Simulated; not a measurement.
# BaO2 (I4/mmm): a series of runs

The runs below take BaO2 through relaxation of cell and atoms, single point, with revPBE, BLYP, PBE.

All numbers are computed with an electronic-structure code; they aren't measurements. Logs are shortened: lines on timing, memory, paths and dates and some standing lists are left out, and cuts for length are marked.

## (1) The structure

Symmetry: I4/mmm, No. 139, tetragonal system. The conventional cell has a = 3.802 Å, b = 3.802 Å, c = 6.779 Å, α = 90.00°, β = 90.00°, γ = 90.00°. Around Ba (site symmetry 4/mmm) lie 10 O at 2.65 to 2.79 Å. Around O (site symmetry 4mm) lie 1 O at 1.48 Å.

## (2) Relaxation of cell and atoms, revPBE

Input file input.yaml:

```yaml
crystal:
  lattice:
    - [-1.9008, 1.9008, 3.3893]
    - [1.9008, -1.9008, 3.3893]
    - [1.9008, 1.9008, -3.3893]
  atoms:
    - { symbol: Ba, position: [0.0, 0.0, 0.0] }
    - { symbol: O, position: [0.6093, 0.6093, 0.0] }
    - { symbol: O, position: [0.3907, 0.3907, 0.0] }
hamiltonian:
  xc: revpbe
  pseudopotentials: { kind: paw }
kpoints:
  mp_grid: { grid: [10, 10, 10] }
scf:
  occupations: { method: fermi_dirac, width: 0.05 }
output:
  forces: true
  stress: true
  eigenvalues: true
relax:
  f_tol: 0.01
  max_steps: 40
  cell: { stress_tol: 0.05 }
```

Potentials or basis: built-in PAW.

Launch:

```console
$ dft run input.yaml --threads 2 --pin off --max-ram 5632MiB --backend cpu --events-out ev --progress --plain --runs-dir out
```

The log of the run:

```text
Warning: RAYON_NUM_THREADS=2 ignored (pool sized by the plan → 2); use --threads N
Engine: dft, aarch64-unknown-linux-gnu
Pseudopotentials: kind: paw
Pseudopotential: Ba, paw, valence charge 10, recommended cutoff 420 eV (normal), Ba.paw
Pseudopotential: O, paw, valence charge 6, recommended cutoff 420 eV (normal), O.paw
Functional definition: revPBE
  parameter kappa = 1.245
  parameter beta = 0.06672455060314922
  exchange = pbe_x(kappa = kappa, mu = beta*pi^2/3)
  correlation = pbe_c(beta = beta)
Crystal: 3 atoms, lattice volume = 48.983 Å³
Basis set: ecut = 420 eV, 959 PW (Γ), exchange–correlation on 60×60×60 points (8 copies of the dense FFT grid, shifted against one another)
Bands: 15, of which v1, the nominal top of the filled ones, is band 11 counted from 1 (10 counted from 0)
Symmetry: 16 space group operations
Space group: I4/mmm (ITA 139), of the structure as read, at distance tolerance 3.7e-5 Å
k-points: 102 of 1000
Non-local potential: Ba, projectors of the file, l = 0: 3, l = 1: 2, l = 2: 2, l = 3: 2
Non-local potential: O, projectors of the file, l = 0: 2, l = 1: 2, l = 2: 1
PAW form: soft (Blöchl's): semilocal exchange-correlation on the pseudo side does not see the compensation charge
PAW frozen core: Ba, regenerated for the run's functional, and the local potential with it (the file was generated under x = pbe(κ = 0.804, μ = 0.2195149727645171), c = pbe(β = 0.06672455060314922))
PAW frozen core: O, regenerated for the run's functional, and the local potential with it (the file was generated under x = pbe(κ = 0.804, μ = 0.2195149727645171), c = pbe(β = 0.06672455060314922))
PAW one-centre angular grid: Ba, 194 points (default); XC on 64 Gauss nodes
PAW one-centre angular grid: O, 110 points (default); XC on 64 Gauss nodes
Initial density: superposition of atomic densities (neutral atoms: chi_scale 0, normalization atom), corrected by the library's trained network
Initial wavefunctions: pseudopotential atomic-orbital guess
Functional: x = revpbe(κ = 1.245, μ = 0.2195149727645171), c = pbe(β = 0.06672455060314922)
SCF iter   1: F=—  HF=-7094.410080 eV  |F-HF|=—  |Δ(HF+E_count)|=         —  Δρ=3.25e-3  dr2=4.23e-3  ethr=1.77e-3  ⟨swp⟩=7.7  Hψ=11098  notcnv=0
preconditioner: auto → none  [insulator: Δε(μ)=2.391 eV  Ē_g=14.091 eV  σ=0.050 eV  W_gap=1.00  n_scr=14 (ndim 8)  ℏωp=23.7 eV  f_vac=0.009  D(μ)=0.00/eV (n_scr^D=0)  ε∞_Penn≈3.8]
SCF iter   2: F=—  HF=-7094.411636 eV  |F-HF|=—  |Δ(HF+E_count)|=   1.56e-3  Δρ=1.73e-3  dr2=6.52e-4  ethr=1.92e-5  ⟨swp⟩=2.8  Hψ=3146  notcnv=0
SCF iter   3: F=—  HF=-7094.412162 eV  |F-HF|=—  |Δ(HF+E_count)|=   5.26e-4  Δρ=6.16e-4  dr2=1.04e-4  ethr=2.96e-6  ⟨swp⟩=2.9  Hψ=2628  notcnv=0
SCF iter   4: F=—  HF=-7094.412333 eV  |F-HF|=—  |Δ(HF+E_count)|=   1.71e-4  Δρ=1.40e-4  dr2=7.98e-6  ethr=4.72e-7  ⟨swp⟩=2.1  Hψ=2381  notcnv=0
SCF iter   5: F=—  HF=-7094.412312 eV  |F-HF|=—  |Δ(HF+E_count)|=   2.18e-5  Δρ=1.07e-5  dr2=4.89e-8  ethr=3.63e-8  ⟨swp⟩=2.0  Hψ=2431  notcnv=0
SCF iter   6: F=-7094.412312 eV  HF=-7094.412312 eV  |F-HF|=5.38e-9  |Δ(HF+E_count)|=   1.40e-7  Δρ=4.66e-6  dr2=9.33e-9  ethr=2.22e-10  ⟨swp⟩=4.1  Hψ=7866  notcnv=0
SCF 1 converged in 6 iterations: F = -7094.412312 eV  dr2 = 9.33e-9
[... 98 lines left out ...]
SCF iter   3: F=—  HF=-7094.472795 eV  |F-HF|=—  |Δ(HF+E_count)|=   4.83e-6  Δρ=1.52e-5  dr2=2.21e-8  ethr=4.19e-10  ⟨swp⟩=2.0  Hψ=2037  notcnv=0
SCF iter   4: F=—  HF=-7094.472796 eV  |F-HF|=—  |Δ(HF+E_count)|=   1.50e-6  Δρ=1.37e-6  dr2=2.46e-10  ethr=1.01e-10  ⟨swp⟩=2.0  Hψ=2550  notcnv=0
SCF iter   5: F=-7094.472796 eV  HF=-7094.472796 eV  |F-HF|=5.55e-10  |Δ(HF+E_count)|=   1.00e-8  Δρ=4.66e-7  dr2=2.71e-11  ethr=1.00e-12  ⟨swp⟩=6.6  Hψ=8425  notcnv=0
SCF 10 converged in 5 iterations: F = -7094.472796 eV  dr2 = 2.71e-11
relax step  10: F+E_penalty+E_count = -7094.47279624 eV  Δ(F+E_penalty+E_count) = -8.965e-4 eV  max|allowed force component| = 1.718e-4 eV/Å  Δτ_max = 0.0000 Å  P = +0.015 GPa  Ω = 52.826 Å³  stress off target by 2.05e-2 GPa  SCF on the basis re-selected at this cell (its energy is not comparable with the rows above)  (5 SCF iters)
basis re-selected at this cell: Δ(F+E_penalty+E_count) = -8.965e-4 eV, ΔP = +0.014 GPa vs the last step (what re-selecting the basis moved, of the pressure what is left beyond the Pulay correction that the steps carried, after the strain that the cell walked since its last selection, with what the two solves' SCF thresholds leave and, on support functions, any second-order correction that the steps lacked; it is no measure of the basis error at this ecutwfc). This SCF's stress stands 2.05e-2 GPa from its target on what of the cell is left free (relax.cell.stress_tol is 5.00e-2 GPa) and its largest allowed force component is 1.72e-4 eV/Å (relax.f_tol is 1.00e-2 eV/Å): within both
SCF converged after 5 iterations
Free energy (F): -7094.472796 eV
Harris-Foulkes:  -7094.472796 eV  (|F-HF|=5.55e-10)
Internal energy: -7094.472796 eV  (E = F + TS)
E sigma→0 (E₀):  -7094.472796 eV
Fermi energy:    9.350567 eV
--- Per-component energies (eV) ---
  E_band       = -42.428942
  E_kinetic    = 517.346043
  E_local      = -1007.668276  (includes V_loc(G=0)·N_el)
  E_nonlocal   = 151.442871
  E_hartree    = 362.877636
  E_xc         = -317.466044
  E_vxc        = -325.291796  (∫ρ·V_xc dr)
  E_paw        = -5548.894795  (= ΣΔE_a)
  E_vpaw       = -104.017804  (= ΣTr[D̂ρ^β])
  E_aug_tail   = 0.004738  (compensation charges beyond the density's cutoff)
  E_ewald      = -1252.048871
  E_core_change = -0.066098  (= ΣΔE_core)
  E_smearing   = -0.000000  (= −TS)
  E_closure    = 0.000000  (closes the sum)
  Σ components = -7094.472796   (vs F -7094.472796, Δ=0.00e0)
--- Forces (eV/Å), atoms counted from 1 ---
  atom   1  Ba    -0.00000000     0.00000000     0.00000000
  atom   2  O      0.00000000     0.00000000    -0.00017185
  atom   3  O      0.00000000     0.00000000     0.00017185
  max |Σ_I F_I| component: 4.34e-19 eV/Å
--- Stress (GPa, compression-positive) ---
        0.020454       0.000000      -0.000000
        0.000000       0.020454      -0.000000
       -0.000000      -0.000000       0.005492
  P = ⅓ Tr σ = 0.0155 GPa (0.155 kbar)
--- Band table (eV; the first three rows and the last of 102) ---
  k-point 0: bands = ["-18.3439", "-12.3660", "-6.3453", "-3.2073", "-3.1436", "-3.1436", "2.1053", "4.6748", "4.6748", "7.0938", "7.0938", "11.4564", "12.6912", "12.8938", "14.6546"]
  k-point 1: bands = ["-18.3135", "-12.4116", "-6.3633", "-3.2239", "-3.2118", "-3.0815", "2.1491", "4.2980", "4.6875", "6.9876", "7.2667", "11.8595", "12.8619", "13.1747", "14.7099"]
  k-point 2: bands = ["-18.2369", "-12.5017", "-6.4209", "-3.4269", "-3.1952", "-3.0922", "2.2692", "3.8017", "4.7406", "6.7230", "7.6350", "12.7758", "12.9672", "13.9473", "14.5045"]
  k-point 101: bands = ["-18.2305", "-12.4224", "-7.2404", "-3.3178", "-3.3178", "-2.6812", "2.9726", "4.6393", "4.6393", "8.0356", "8.0356", "10.5112", "12.0178", "13.7525", "15.7720"]
--- Relaxed structure (8 steps of the walk, 7 accepted, 2 SCFs on fresh bases) ---
  F+E_penalty+E_count = -7094.47279624 eV   max|allowed force component| = 1.718e-4 eV/Å   (the final SCF, on the basis selected at the relaxed cell)
  cell:  # Å, volume = 52.8258 Å³
    - [-1.9328706981155517, 1.9328706981155517, 3.5349266693821737]
    - [1.9328706981155517, -1.9328706981155517, 3.5349266693821737]
    - [1.9328706981155517, 1.9328706981155517, -3.5349266693821737]
  atoms:
    - { symbol: Ba, position: [1.7060784193164825e-19, 1.7060784193164822e-19, -1.899788849813798e-35] }
    - { symbol: O, position: [0.6063119202262311, 0.6063119202262311, 9.49894424906899e-36] }
    - { symbol: O, position: [0.3936880797737688, 0.3936880797737688, 9.49894424906899e-36] }
```

Run time: 21 s. Hardware: 2 threads of Arm Neoverse V2, shared host; peak memory 0.38 GiB.

Results:

```yaml
Free_energy: -7094.4728 eV
Relaxed_volume: 17.61 Å³/atom
Relaxed_cell: a = 4.469 Å, b = 4.469 Å, c = 4.469 Å, α = 128.74°, β = 128.74°, γ = 75.43°
Space_group_after_relaxing_to_0.05_Å: I4/mmm (No. 139)
Energy_gained_by_relaxing: 20.2 meV/atom
Ionic_steps: 9
Pressure_after_relaxing: 0.0 GPa
Band_gap_on_the_k_mesh: 2.48 eV, direct
```

The path:
```tsv
step	energy change (eV)	largest force (eV/Å)	volume (Å³)
1	0.0000	0.1998	48.98
2	-0.0448	0.1422	51.93
3	-0.0470	0.1844	52.26
4	-0.0473	0.0614	52.51
5	-0.0475	0.0007	52.50
6	-0.0601	0.0076	52.50
7	-0.0597	0.0001	52.78
8	-0.0596	0.0003	52.83
9	-0.0605	0.0002	52.83
```

Final structure:
```
Ba O
1.0
    -1.93287    1.93287    3.53493
     1.93287   -1.93287    3.53493
     1.93287    1.93287   -3.53493
Ba O
1 2
Direct
  0.00000 0.00000 0.00000
  0.60631 0.60631 0.00000
  0.39369 0.39369 0.00000
```

Caveat: the plane-wave basis is chosen anew once the cell has moved, so the energies of steps on either side of that aren't comparable; the pressure holds a Pulay correction of +0.4 GPa for the finite cutoff; spin-orbit coupling is left out, which moves the levels of the heavy elements; the PAW data sets come from PBE, with cores solved anew for the run's functional, which leaves a small shift of forces and pressure. A k mesh can miss the band edges.

## (3) Relaxation of cell and atoms, BLYP

input.yaml: that of step 2 with these lines changed.

```diff
@@ -10,3 +10,3 @@
 hamiltonian:
-  xc: revpbe
+  xc: blyp
   pseudopotentials: { kind: paw }
```

Potentials or basis: built-in PAW.

Launch:

```console
$ dft run input.yaml --threads 2 --pin off --max-ram 5632MiB --backend cpu --events-out ev --progress --plain --runs-dir out
```

Wall time 19 s (2 threads of Arm Neoverse V2, shared host); peak memory 0.38 GiB.

It converged, with:

```yaml
Free_energy: -7107.9322 eV
Relaxed_volume: 17.79 Å³/atom
Relaxed_cell: a = 4.470 Å, b = 4.470 Å, c = 4.470 Å, α = 128.39°, β = 128.39°, γ = 76.00°
Space_group_after_relaxing_to_0.05_Å: I4/mmm (No. 139)
Energy_gained_by_relaxing: 29.7 meV/atom
Ionic_steps: 9
Pressure_after_relaxing: 0.0 GPa
Band_gap_on_the_k_mesh: 2.57 eV, direct
```

Step by step:
| step | energy change (eV) | largest force (eV/Å) | volume (Å³) |
| --- | --- | --- | --- |
| 1 | 0.0000 | 0.5136 | 48.98 |
| 2 | 0.0027 | 0.6214 | 56.15 |
| 3 | -0.0635 | 0.3002 | 53.09 |
| 4 | -0.0679 | 0.0409 | 52.95 |
| 5 | -0.0680 | 0.0038 | 52.94 |
| 6 | -0.0881 | 0.0118 | 52.94 |
| 7 | -0.0875 | 0.0004 | 53.31 |
| 8 | -0.0873 | 0.0003 | 53.37 |
| 9 | -0.0890 | 0.0005 | 53.37 |

Final structure:
```
CELL_PARAMETERS angstrom
-1.94610 1.94610 3.52287
1.94610 -1.94610 3.52287
1.94610 1.94610 -3.52287
ATOMIC_POSITIONS crystal
Ba 0.00000 0.00000 0.00000
O 0.60778 0.60778 0.00000
O 0.39222 0.39222 0.00000
```

Levels at points of the mesh, in eV from the valence-band top:
```tsv
k point	band 7	band 8	band 9	band 10	band 11	band 12	band 13	band 14	band 15
(0.00, 0.00, 0.00)	-5.76	-3.23	-3.23	-0.95	-0.95	3.53	4.62	4.64	6.84
(0.00, 0.00, -0.50)	-5.24	-3.08	-2.95	-1.89	-0.23	4.35	6.14	6.44	7.63
(0.00, -0.50, 0.00)	-4.72	-4.28	-4.11	-0.43	-0.31	2.96	5.02	5.91	7.03
(-0.50, -0.50, -0.50)	-4.90	-3.27	-3.27	0.00	0.00	2.57	3.85	5.74	7.83
```

Caveat: the plane-wave basis is chosen anew once the cell has moved, so the energies of steps on either side of that aren't comparable; the pressure holds a Pulay correction of +0.6 GPa for the finite cutoff; spin-orbit coupling is left out, which moves the levels of the heavy elements; the PAW data sets come from PBE, with cores solved anew for the run's functional, which leaves a small shift of forces and pressure. Zero-point motion and thermal expansion aren't in these numbers.

## (4) Single point, PBE

input.yaml: that of step 3 with these lines changed.

```diff
@@ -10,3 +10,3 @@
 hamiltonian:
-  xc: blyp
+  xc: pbe
   pseudopotentials: { kind: paw }
@@ -15,3 +15,3 @@
 scf:
-  occupations: { method: fermi_dirac, width: 0.05 }
+  occupations: { method: gaussian, width: 0.012 }
 output:
@@ -20,5 +20,5 @@
   eigenvalues: true
-relax:
-  f_tol: 0.01
-  max_steps: 40
-  cell: { stress_tol: 0.05 }
+  write_density: true
+  write_potential: true
+  elf: true
+  volumetric_format: npy
```

Potentials or basis: built-in PAW.

Launch:

```console
$ dft run input.yaml --threads 2 --pin off --max-ram 5632MiB --backend cpu --events-out ev --progress --plain --runs-dir out
```

The log of the run:

```text
Warning: RAYON_NUM_THREADS=2 ignored (pool sized by the plan → 2); use --threads N
[... 4 set-up lines as earlier in the session ...]
Functional definition: PBE
  parameter kappa = 0.804
[... 3 set-up lines as earlier in the session ...]
Crystal: 3 atoms, lattice volume = 48.983 Å³
Basis set: ecut = 420 eV, 959 PW (Γ), exchange–correlation on 60×60×60 points (8 copies of the dense FFT grid, shifted against one another)
Bands: 15, of which v1, the nominal top of the filled ones, is band 11 counted from 1 (10 counted from 0)
[... 2 set-up lines as earlier in the session ...]
k-points: 102 of 1000
[... 7 set-up lines as earlier in the session ...]
Functional: x = pbe(κ = 0.804, μ = 0.2195149727645171), c = pbe(β = 0.06672455060314922)
SCF iter   1: F=—  HF=-7085.103644 eV  |F-HF|=—  |Δ(HF+E_count)|=         —  Δρ=2.65e-3  dr2=1.88e-3  ethr=1.77e-3  ⟨swp⟩=8.5  Hψ=11506  notcnv=0
preconditioner: auto → none  [insulator: Δε(μ)=2.246 eV  Ē_g=13.994 eV  σ=0.012 eV  W_gap=1.00  n_scr=14 (ndim 8)  ℏωp=23.7 eV  f_vac=0.009  D(μ)=0.00/eV (n_scr^D=0)  ε∞_Penn≈3.9]
SCF iter   2: F=—  HF=-7085.104835 eV  |F-HF|=—  |Δ(HF+E_count)|=   1.19e-3  Δρ=1.43e-3  dr2=6.35e-4  ethr=8.52e-6  ⟨swp⟩=2.7  Hψ=3606  notcnv=0
SCF iter   3: F=—  HF=-7085.105452 eV  |F-HF|=—  |Δ(HF+E_count)|=   6.17e-4  Δρ=9.69e-4  dr2=3.86e-4  ethr=2.89e-6  ⟨swp⟩=2.9  Hψ=3124  notcnv=0
SCF iter   4: F=—  HF=-7085.105355 eV  |F-HF|=—  |Δ(HF+E_count)|=   9.65e-5  Δρ=2.59e-4  dr2=2.25e-5  ethr=1.76e-6  ⟨swp⟩=2.0  Hψ=2251  notcnv=0
SCF iter   5: F=—  HF=-7085.105335 eV  |F-HF|=—  |Δ(HF+E_count)|=   2.03e-5  Δρ=5.81e-5  dr2=1.78e-6  ethr=1.02e-7  ⟨swp⟩=2.2  Hψ=2500  notcnv=0
SCF iter   6: F=—  HF=-7085.105335 eV  |F-HF|=—  |Δ(HF+E_count)|=   2.43e-7  Δρ=1.92e-5  dr2=2.33e-7  ethr=8.09e-9  ⟨swp⟩=2.1  Hψ=2053  notcnv=0
SCF iter   7: F=-7085.105334 eV  HF=-7085.105335 eV  |F-HF|=1.95e-8  |Δ(HF+E_count)|=   3.68e-8  Δρ=6.52e-6  dr2=2.53e-8  ethr=4.55e-10  ⟨swp⟩=8.7  Hψ=10572  notcnv=0
SCF 1 converged in 7 iterations: F = -7085.105334 eV  dr2 = 2.53e-8
SCF converged after 7 iterations
Free energy (F): -7085.105334 eV
Harris-Foulkes:  -7085.105335 eV  (|F-HF|=1.95e-8)
Internal energy: -7085.105334 eV  (E = F + TS)
E sigma→0 (E₀):  -7085.105334 eV
Fermi energy:    9.923916 eV
--- Per-component energies (eV) ---
  E_band       = -26.027028
  E_kinetic    = 519.169385
  E_local      = -955.252072  (includes V_loc(G=0)·N_el)
  E_nonlocal   = 153.477055
  E_hartree    = 344.129789
  E_xc         = -317.234154
  E_vxc        = -325.987865  (∫ρ·V_xc dr)
  E_paw        = -5540.746957  (= ΣΔE_a)
  E_vpaw       = -105.702736  (= ΣTr[D̂ρ^β])
  E_aug_tail   = 0.004807  (compensation charges beyond the density's cutoff)
  E_ewald      = -1288.653188
  E_smearing   = -0.000000  (= −TS)
  E_closure    = 0.000000  (closes the sum)
  Σ components = -7085.105334   (vs F -7085.105334, Δ=0.00e0)
--- Forces (eV/Å), atoms counted from 1 ---
  atom   1  Ba    -0.00000000     0.00000000     0.00000000
  atom   2  O      0.00000000    -0.00000000     0.07244480
  atom   3  O     -0.00000000     0.00000000    -0.07244480
  max |Σ_I F_I| component: 1.39e-17 eV/Å
--- Stress (GPa, compression-positive) ---
        2.520248       0.000000       0.000000
        0.000000       2.520248       0.000000
        0.000000       0.000000       3.707361
  P = ⅓ Tr σ = 2.9160 GPa (29.160 kbar)
--- Band table (eV; the first three rows and the last of 102) ---
  k-point 0: bands = ["-17.3910", "-11.8571", "-5.5879", "-2.0935", "-2.0878", "-2.0878", "2.4968", "5.2683", "5.2683", "7.6314", "7.6314", "12.2212", "13.5611", "13.9341", "16.1703"]
  k-point 1: bands = ["-17.3485", "-11.9175", "-5.6196", "-2.1846", "-2.0905", "-2.0092", "2.5451", "4.8378", "5.2889", "7.5099", "7.8319", "12.6535", "13.9030", "14.0881", "15.8369"]
  k-point 2: bands = ["-17.2406", "-12.0414", "-5.7120", "-2.4276", "-2.0499", "-2.0288", "2.6795", "4.2927", "5.3629", "7.2109", "8.2731", "13.8221", "13.8393", "14.9365", "15.4829"]
  k-point 101: bands = ["-17.1936", "-11.9867", "-6.7497", "-2.3601", "-2.3601", "-1.3696", "3.4629", "5.2973", "5.2973", "8.7915", "8.7915", "11.0563", "13.1496", "14.8498", "16.8975"]
```

rho_z.tsv:

```text
# z_ang	rho[e/angstrom^3]
# format = dft-planar-average/11
# lattice	-1.900800000	1.900800000	3.389300000
# lattice	1.900800000	-1.900800000	3.389300000
# lattice	1.900800000	1.900800000	-3.389300000
# sites	3
# site	56	0.000000000	0.000000000	0.000000000
# site	8	0.000000000	0.000000000	4.130200980
# site	8	0.000000000	0.000000000	2.648399020
0.000000	9.803461e-1
0.144197	9.652982e-1
0.288394	9.180532e-1
0.432590	8.372596e-1
0.576787	7.303476e-1
0.720984	6.134702e-1
[... 22 lines left out ...]
4.037509	9.180532e-1
4.181706	9.652982e-1
```

Run time: 2.6 s. Hardware: 2 threads of Arm Neoverse V2, shared host; peak memory 0.36 GiB.

What came out:

| Quantity | Value |
| --- | --- |
| Free energy | -7085.1053 eV |
| Pressure | 2.9 GPa |
| Largest force | 0.072 eV/Å |
| Band gap on the k mesh | 2.26 eV, direct |

Forces in eV/Å, atoms in the order of the input:
```
Ba   0.000  0.000  0.000
O    0.000  0.000  0.072
O    0.000  0.000 -0.072
```

Caveat: the pressure holds a Pulay correction of +0.5 GPa for the finite cutoff; spin-orbit coupling is left out, which moves the levels of the heavy elements. A k mesh can miss the band edges.

## (5) The runs side by side

| task | level | cell | smearing | gap on the mesh (eV) | pressure (GPa) | relaxed volume (Å³/atom) |
| --- | --- | --- | --- | --- | --- | --- |
| relaxation of cell and atoms | revPBE | relaxed | fermi-dirac 0.05 eV | 2.48 | 0.0 | 17.61 |
| relaxation of cell and atoms | BLYP | relaxed | fermi-dirac 0.05 eV | 2.57 | 0.0 | 17.79 |
| single point | PBE | as given | gaussian 0.012 eV | 2.26 | 2.9 | - |

Alike in all rows: potentials or basis built-in PAW; no spin polarisation; k mesh 10 × 10 × 10; cutoff (eV) 420.

Caveats: spin-orbit coupling is left out, which moves the levels of the heavy elements; the plane-wave basis is chosen anew once the cell has moved, so the energies of steps on either side of that aren't comparable (some runs); the PAW data sets come from PBE, with cores solved anew for the run's functional, which leaves a small shift of forces and pressure (some runs).

Absolute energies hang on the potentials; compare differences alone.
